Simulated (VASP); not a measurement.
# CdO (Monteponite) (Fm-3m) in VASP: settings compared, part 2 of 2

VASP 6.6.1. The steps go on from the part before.

### Step 4. Relaxation of cell and atoms, PBE+D3(BJ)

The input, INCAR:

```
  ALGO = Normal
  EDIFF = 1E-6
  EDIFFG = -0.01
  ENCUT = 600
  GGA = PE
  IBRION = 2
  ISIF = 3
  ISMEAR = -1
  IVDW = 12
  LASPH = True
  LCHARG = False
  LREAL = False
  LWAVE = False
  NELM = 100
  NSW = 40
  PREC = Accurate
  SIGMA = 0.05
```

The input, KPOINTS:

```
k-points
0
Gamma
  10 10 10
```

The input, POSCAR:

```
CdO
1.0
    0.0000000000      2.3495000000      2.3495000000
    2.3495000000      0.0000000000      2.3495000000
    2.3495000000      2.3495000000      0.0000000000
Cd O
1 1
Direct
    0.0000000000      0.0000000000      0.0000000000
    0.5000000000      0.5000000000      0.5000000000
```

Potentials or basis: VASP PAW PBE potentials, release 64 (Cd, O).

Run with:

```sh
> cat potpaw_PBE.64/Cd/POTCAR potpaw_PBE.64/O/POTCAR > POTCAR
> mpirun -np 1 vasp_std > vasp.out
```

OUTCAR:

```text
EDIFF = 1E-6
   EDIFFG = -0.01
   ENCUT = 600
   GGA = PE
   IBRION = 2
   ISIF = 3
   ISMEAR = -1
   IVDW = 12
   LASPH = True
   LREAL = False
   NELM = 100
   NSW = 40
   PREC = Accurate
 IVDW          = 12

 ion  position               nearest neighbor table
   1  0.000  0.000  0.000-   2 2.35   2 2.35   2 2.35   2 2.35   2 2.35   2 2.35
   2  0.500  0.500  0.500-   1 2.35   1 2.35   1 2.35   1 2.35   1 2.35   1 2.35

  LATTYP: Found a face centered cubic cell.
 ALAT       =     4.6990000000

  Lattice vectors:

 A1 = (   0.0000000000,   2.3495000000,   2.3495000000)
 A2 = (   2.3495000000,   0.0000000000,   2.3495000000)
 A3 = (   2.3495000000,   2.3495000000,   0.0000000000)

Analysis of symmetry for initial positions (statically):
=====================================================================
 Subroutine PRICEL returns:
 Original cell was already a primitive cell.

 Routine SETGRP: Setting up the symmetry group for a
 face centered cubic supercell.

 Subroutine GETGRP returns: Found 48 space group operations
 (whereof 48 operations were pure point group operations)
 out of a pool of 48 trial point group operations.

The static configuration has the point symmetry O_h .

Analysis of symmetry for dynamics (positions and initial velocities):
=====================================================================
 Subroutine PRICEL returns:
 Original cell was already a primitive cell.

 Routine SETGRP: Setting up the symmetry group for a
 face centered cubic supercell.
[... 153 lines left out ...]

  energy without entropy =       -7.69806144  energy(sigma->0) =       -7.69833071

------------------------ aborting loop because EDIFF is reached ----------------------------------------

 Edisp (eV)   -0.58788

 E8    (eV) :    -0.2360
[... 71 lines left out ...]
--------------------------------------- Ionic step        3  -------------------------------------------

 number of electron      17.9999997 magnetization

 Free energy of the ion-electron system (eV)
  ---------------------------------------------------
  ext. energy  EPLUGINS =         0.00000000
  ---------------------------------------------------
  free energy    TOTEN  =        -7.72146070 eV

  energy without entropy =       -7.72091365  energy(sigma->0) =       -7.72118717

 E-fermi :   1.9628     XC(G=0): -11.5520

 val. band max:        1.7941073812   @ k =   0.5000   0.0000   0.0000
 cond. band min:       2.3641151650   @ k =   0.1000   0.0000   0.0000
 fundamental gap:      0.5700077837
 Fermi energy:         1.9627505292

 k-point     1 :       0.0000    0.0000    0.0000
  band No.  band energies     occupation
      1     -15.3835      2.00000
      2      -4.8655      2.00000
      3      -4.8655      2.00000
      4      -4.8655      2.00000
      5      -4.5760      2.00000
      6      -4.5760      2.00000
      7       0.5622      2.00000
      8       0.5622      2.00000
      9       0.5622      2.00000
     10       1.3180      1.99999
     11      16.7467      0.00000
     12      18.6486      0.00000
     13      18.6486      0.00000
[... 354 lines left out ...]
  band No.  band energies     occupation
      1     -14.8175      2.00000
      2      -5.1977      2.00000
      3      -4.9061      2.00000
      4      -4.5839      2.00000
      5      -4.4243      2.00000
      6      -4.3082      2.00000
      7      -1.5743      2.00000
      8       0.0256      2.00000
      9       0.1019      2.00000
     10       6.1427      0.00000
     11      10.4662      0.00000
     12      12.5883      0.00000
     13      14.8731      0.00000

 [... further k-points ...]

------------------------ aborting loop because EDIFF is reached ----------------------------------------

 Edisp (eV)   -0.57284

 E8    (eV) :    -0.2301
[... 25 lines left out ...]
  FREE ENERGIE OF THE ION-ELECTRON SYSTEM (eV)
  ---------------------------------------------------
  free  energy   TOTEN  =        -8.2942996024 eV

  energy  without entropy=       -8.2937525503  energy(sigma->0) =       -8.29402608

 reached required accuracy - stopping structural energy minimisation
```

OSZICAR:

```text
N       E                     dE             d eps       ncg     rms          rms(c)
DAV:   1     0.132628404013E+03    0.13263E+03   -0.11668E+04  1254   0.161E+03
[... 24 lines left out ...]
DAV:   1    -0.777634025850E+01   -0.48340E-01   -0.11719E+00  1247   0.157E+01    0.166E+00
DAV:   2    -0.772678088228E+01    0.49559E-01   -0.13475E-01  1287   0.511E+00    0.499E-01
DAV:   3    -0.772213753285E+01    0.46433E-02   -0.12341E-02  1357   0.213E+00    0.538E-01
DAV:   4    -0.772162398209E+01    0.51355E-03   -0.12280E-03  1252   0.374E-01    0.323E-01
DAV:   5    -0.772145783143E+01    0.16615E-03   -0.13452E-04  1272   0.143E-01    0.231E-02
DAV:   6    -0.772146085373E+01   -0.30223E-05   -0.14329E-05  1332   0.504E-02    0.128E-02
DAV:   7    -0.772146069804E+01    0.15568E-06   -0.11662E-06   611   0.131E-02
   3 F= -.82942996E+01 E0= -.82940261E+01  d E =-.782207E-02
```

Wall time 21 s (1 thread of Intel Xeon 6975P-C (Granite Rapids), shared host); peak memory 0.18 GiB.

Results:

```yaml
Free_energy: -8.2943 eV
Relaxed_volume: 13.31 Å³/atom
Relaxed_cell: a = 3.352 Å, b = 3.352 Å, c = 3.352 Å, α = 60.00°, β = 60.00°, γ = 60.00°
Space_group_after_relaxing_to_0.05_Å: Fm-3m (No. 225)
Energy_gained_by_relaxing: 3.9 meV/atom
Ionic_steps: 3
Pressure_after_relaxing: 0.0 GPa
Band_gap_on_the_k_mesh: none (metal or under the smearing width)
Dispersion_energy_per_atom: -0.286 eV
```

The path:
```tsv
step	energy change (eV)	largest force (eV/Å)	pressure (GPa)	volume (Å³)
1	0.0000	0.0000	3.77	25.94
2	-0.0044	0.0000	-2.28	27.10
3	-0.0078	0.0000	0.01	26.62
```

Final structure:
```yaml
crystal:
  lattice:
    - [0.00000, 2.37002, 2.37002]
    - [2.37002, 0.00000, 2.37002]
    - [2.37002, 2.37002, 0.00000]
  atoms:
    - { symbol: Cd, position: [0.00000, 0.00000, 0.00000] }
    - { symbol: O, position: [0.50000, 0.50000, 0.50000] }
```

Levels at points of the mesh, in eV from the Fermi level:
| k point | band 5 | band 6 | band 7 | band 8 | band 9 | band 10 | band 11 | band 12 | band 13 |
| --- | --- | --- | --- | --- | --- | --- | --- | --- | --- |
| (0.00, 0.00, 0.00) | -6.54 | -6.54 | -1.40 | -1.40 | -1.40 | -0.64 | 14.78 | 16.69 | 16.69 |
| (0.50, 0.00, 0.00) | -6.31 | -6.31 | -3.91 | -0.17 | -0.17 | 4.27 | 6.97 | 11.66 | 11.66 |
| (0.50, 0.50, 0.00) | -6.18 | -5.90 | -4.31 | -2.35 | -2.35 | 3.61 | 8.28 | 10.96 | 12.97 |

Caveat: pairwise dispersion overbinds metals, which lowers pressure and volume; this crystal is a semiconductor, whose small gap the functional closes, so the metal is an error of the method.

### Step 5. Relaxation of cell and atoms, PBE+D4

The input, INCAR:

```
SYSTEM = CdO
  PREC = Accurate
  ENCUT = 600
  EDIFF = 1E-6
  ISMEAR = -1
  SIGMA = 0.05
  LREAL = .FALSE.
  LASPH = .TRUE.
  NELM = 60
  ALGO = Fast
  ISIF = 3
  LWAVE = .FALSE.
  LCHARG = .FALSE.
  GGA = PE
  IVDW = 13
  IBRION = 2
  NSW = 60
  EDIFFG = -0.01
```

The input, KPOINTS:

```
regular mesh
0
G
  10 10 10
  0 0 0
```

POSCAR is that of step 4.

Run with:

```sh
> cat potpaw_PBE.64/Cd/POTCAR potpaw_PBE.64/O/POTCAR > POTCAR
> mpirun -np 1 vasp_std > vasp.out
```

Wall time 22 s (1 thread of Intel Xeon 6975P-C (Granite Rapids), shared host); peak memory 0.17 GiB.

The run converged. Its results:

```yaml
Free_energy: -8.3338 eV
Relaxed_volume: 13.31 Å³/atom
Relaxed_cell: a = 3.352 Å, b = 3.352 Å, c = 3.352 Å, α = 60.00°, β = 60.00°, γ = 60.00°
Space_group_after_relaxing_to_0.05_Å: Fm-3m (No. 225)
Energy_gained_by_relaxing: 3.9 meV/atom
Ionic_steps: 3
Pressure_after_relaxing: 0.0 GPa
Band_gap_on_the_k_mesh: none (metal or under the smearing width)
Dispersion_energy_per_atom: -0.306 eV
```

Step by step:
| step | energy change (eV) | largest force (eV/Å) | pressure (GPa) | volume (Å³) |
| --- | --- | --- | --- | --- |
| 1 | 0.0000 | 0.0000 | 3.77 | 25.94 |
| 2 | -0.0044 | 0.0000 | -2.29 | 27.10 |
| 3 | -0.0079 | 0.0000 | 0.01 | 26.63 |

Final structure:
```cif
data_structure
_symmetry_space_group_name_H-M 'P 1'
_symmetry_Int_Tables_number 1
_cell_length_a 3.3518
_cell_length_b 3.3518
_cell_length_c 3.3518
_cell_angle_alpha 60.000
_cell_angle_beta 60.000
_cell_angle_gamma 60.000
_cell_volume 26.63
loop_
_atom_site_label
_atom_site_type_symbol
_atom_site_fract_x
_atom_site_fract_y
_atom_site_fract_z
_atom_site_occupancy
Cd1 Cd 0.00000 0.00000 0.00000 1
O1 O 0.50000 0.50000 0.50000 1
```

Levels at points of the mesh, in eV from the Fermi level:
```tsv
k point	band 5	band 6	band 7	band 8	band 9	band 10	band 11	band 12	band 13
(0.00, 0.00, 0.00)	-6.54	-6.54	-1.40	-1.40	-1.40	-0.64	14.78	16.69	16.69
(0.50, 0.00, 0.00)	-6.31	-6.31	-3.91	-0.17	-0.17	4.27	6.96	11.66	11.66
(0.50, 0.50, 0.00)	-6.18	-5.90	-4.31	-2.35	-2.35	3.61	8.28	10.96	12.97
```

Caveat: pairwise dispersion overbinds metals, which lowers pressure and volume; this crystal is a semiconductor, whose small gap the functional closes, so the metal is an error of the method. Zero-point motion and thermal expansion aren't in these numbers.

### Step 6. Summary

| task | level | cell | cutoff (eV) | smearing | gap on the mesh (eV) | pressure (GPa) | relaxed volume (Å³/atom) |
| --- | --- | --- | --- | --- | --- | --- | --- |
| single point | PBE | as given | 520 | gaussian 0.028 eV | none | 7.6 | - |
| relaxation of cell and atoms | PBE+D3 | relaxed | 600 | fermi-dirac 0.05 eV | none | 0.0 | 13.48 |
| relaxation of cell and atoms | PBE+D3(BJ) | relaxed | 600 | fermi-dirac 0.05 eV | none | 0.0 | 13.31 |
| relaxation of cell and atoms | PBE+D4 | relaxed | 600 | fermi-dirac 0.05 eV | none | 0.0 | 13.31 |

Alike in all rows: potentials or basis VASP PAW PBE potentials, release 64 (Cd, O); no spin polarisation; k mesh 10 × 10 × 10.

Caveats: this crystal is a semiconductor, whose small gap the functional closes, so the metal is an error of the method; pairwise dispersion overbinds metals, which lowers pressure and volume (some runs).

Absolute energies hang on the potentials; compare differences alone.
